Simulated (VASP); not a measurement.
The system is CuPd (Skaergaardite).

```
CELL_PARAMETERS angstrom
2.98800 0.00000 0.00000
0.00000 2.98800 0.00000
0.00000 0.00000 2.98800
ATOMIC_POSITIONS crystal
Pd 0.50000 0.50000 0.50000
Cu 0.00000 0.00000 0.00000
```

```yaml
Program: VASP 6.6.1
Task: single point
Functional: PBEsol
Potentials_or_basis: VASP PAW PBE potentials, release 64 (Pd, Cu)
Cutoff: 520 eV
k_mesh: 9 × 9 × 9
Occupations: fermi-dirac, width 0.05 eV
Spin: no spin polarisation
```

On this cell: pressure -4.3 GPa; largest force zero by symmetry; band gap on the k mesh none (metal or under the smearing width).

The same run follows on a disturbed copy (atoms moved at random, drawn with an rms of 0.05 Å):

```
CELL_PARAMETERS angstrom
2.98800 0.00000 0.00000
0.00000 2.98800 0.00000
0.00000 0.00000 2.98800
ATOMIC_POSITIONS crystal
Pd 0.49951 0.48933 0.50695
Cu 0.98603 0.98765 0.99459
```

Problem. What changes?

Solution. The energy (extrapolated to zero smearing) moves by +4.8 meV/atom; pressure -4.1 GPa; largest force 0.354 eV/Å; band gap on the k mesh none (metal or under the smearing width).

Forces in eV/Å, atoms in the order of the input:
```
Pd  -0.259 -0.033 -0.238
Cu   0.259  0.033  0.238
```

Stress tensor (GPa, compression positive):
```
-4.14  0.03  0.21
 0.03 -4.01  0.03
 0.21  0.03 -4.12
```

Caveats: the PAW data sets were made with another functional, which shifts forces and pressure a little.

Of two timed runs behind this (PBEsol single point; inputs of 2 atoms), the shorter needed 14 s of wall time and the longer 2.4 min, on one MPI rank of AMD EPYC 7R13 (Zen 3). Launch command: `mpirun -np 1 vasp_std > vasp.out`. The hosts were shared with other jobs, which can slow a run.
